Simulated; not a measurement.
CuO:

```
CELL_PARAMETERS angstrom
4.16094 0.00000 0.00000
0.00000 4.16094 0.00000
0.00000 0.00000 3.88764
ATOMIC_POSITIONS crystal
Cu 0.97755 0.98817 0.96033
Cu 0.03967 0.52611 0.51817
Cu 0.48116 0.99342 0.50592
O 0.01104 0.50282 0.97548
O 0.46136 0.98875 0.98674
O 0.02922 0.00073 0.55336
```

The cell comes from a database or a generator and needn't be the stable form of this composition.

The cell isn't the ideal one: all atoms moved at random, sigma 0.1 Å a component.

- Program: an electronic-structure code
- Task: relaxation of cell and atoms
- Functional: r2SCAN
- Potentials or basis: built-in PAW
- Cutoff: 500 eV (not typed: the program's choice for these potentials)
- k mesh: 7 × 7 × 7
- Occupations: fermi-dirac, width 0.05 eV
- Spin: no spin polarisation

At the start: volume 11.22 Å³/atom.

Question: How do energy, volume and symmetry change on relaxing?

Answer: It ends after 7 steps and the volume is 10.88 Å³/atom (-3.0 %); space group P4/mmm (No. 123, to 0.05 Å).

Step by step:
```tsv
step	energy change (eV)	largest force (eV/Å)	volume (Å³)
1	0.0000	9.7584	67.31
2	-1.1009	5.8218	66.26
3	-2.0035	0.1112	65.42
4	-2.0071	0.0023	65.52
5	-2.0080	0.0009	65.36
6	-2.0082	0.0001	65.28
7	-2.0063	0.0001	65.28
```

Final structure:
```cif
data_structure
_symmetry_space_group_name_H-M 'P 1'
_symmetry_Int_Tables_number 1
_cell_length_a 4.1195
_cell_length_b 4.1195
_cell_length_c 3.8467
_cell_angle_alpha 90.000
_cell_angle_beta 90.000
_cell_angle_gamma 90.001
_cell_volume 65.28
loop_
_atom_site_label
_atom_site_type_symbol
_atom_site_fract_x
_atom_site_fract_y
_atom_site_fract_z
_atom_site_occupancy
Cu1 Cu 0.99999 0.00000 0.00000 1
Cu2 Cu 0.00002 0.50000 0.50000 1
Cu3 Cu 0.50000 0.00000 0.50000 1
O1 O 0.00000 0.50000 0.00000 1
O2 O 0.49999 0.00000 0.00000 1
O3 O 0.99999 0.00000 0.50000 1
```

Caveat: the plane-wave basis is chosen anew once the cell has moved, so the energies of steps on either side of that aren't comparable; an odd number of electrons without spin polarisation forces a metal; a magnetic or distorted state may lie lower; the run has no spin polarisation; the PAW data sets come from PBE, with cores solved anew for the run's functional, which leaves a small shift of forces and pressure.

The r2SCAN cell relaxation behind this (6 atoms in its input) took 9.4 min of wall time on 2 threads of Arm Neoverse V1, with a peak memory of 0.75 GiB. Command: `dft run input.yaml --threads 2 --pin off --max-ram 5632MiB --backend cpu --events-out ev --progress --plain --runs-dir out`. The host was shared, and the program was a development build.
